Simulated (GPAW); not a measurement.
## W: relaxation of cell and atoms with RPBE+D4

Crystal: W.

```
CELL_PARAMETERS angstrom
-1.58234 1.58234 1.58234
1.58234 -1.58234 1.58234
1.58234 1.58234 -1.58234
ATOMIC_POSITIONS crystal
W 0.00000 0.00000 0.00000
```

- Program: GPAW 26.7.0
- Task: relaxation of cell and atoms
- Functional: RPBE
- Dispersion: D4
- Potentials or basis: the program's PAW data sets (release 1.2.1) made for this functional
- Cutoff: 600 eV
- Basis: pw
- k mesh: 12 × 12 × 12
- Occupations: fermi-dirac, width 0.05 eV
- Spin: no spin polarisation
- Maxiter: 150
- Optimizer: BFGS
- Fmax: 0.02 eV/Å
- Max steps: 100
- Convergence: density=1e-05 forces=0.0001

```yaml
Relaxed_volume: 15.74 Å³/atom
Relaxed_cell: a = 2.734 Å, b = 2.734 Å, c = 2.734 Å, α = 109.47°, β = 109.47°, γ = 109.47°
Space_group_after_relaxing_to_0.05_Å: Im-3m (No. 229)
Energy_gained_by_relaxing: 0.6 meV/atom
Ionic_steps: 3
Pressure_after_relaxing: 0.0 GPa
Band_gap_on_the_k_mesh: none (metal or under the smearing width)
Dispersion_energy_per_atom: -1.225 eV
```

The path:
| step | energy change (eV) | largest force (eV/Å) | pressure (GPa) | volume (Å³) |
| --- | --- | --- | --- | --- |
| 1 | 0.0000 | 0.0000 | -2.16 | 15.85 |
| 2 | -0.0005 | 0.0000 | 0.72 | 15.70 |
| 3 | -0.0006 | 0.0000 | -0.01 | 15.74 |

Final structure:
```
W
1.0
    -1.57871    1.57871    1.57871
     1.57871   -1.57871    1.57871
     1.57871    1.57871   -1.57871
W
1
Cartesian
  0.0000 0.0000 0.0000
```

Levels at points of the mesh, in eV from the Fermi level:
```
           k point  band 5  band 6  band 7  band 8  band 9  band 10
(0.00, 0.00, 0.00)   -9.53   -1.14   -1.14   -1.14    2.36     2.36
(0.50, 0.50, 0.00)   -6.20   -3.50    0.76    2.27    3.25     6.30
(0.50, 0.50, 0.50)   -5.78   -5.78    5.30    5.30    5.30     8.41
```

Run time: 21 s on 1 thread of Arm Neoverse V2 (shared host), peak memory 0.17 GiB.

Caveat: the real-space grid changes only in steps as the cell moves; pairwise dispersion overbinds metals, which lowers pressure and volume. Spin-orbit coupling is left out, which matters for the levels of W.
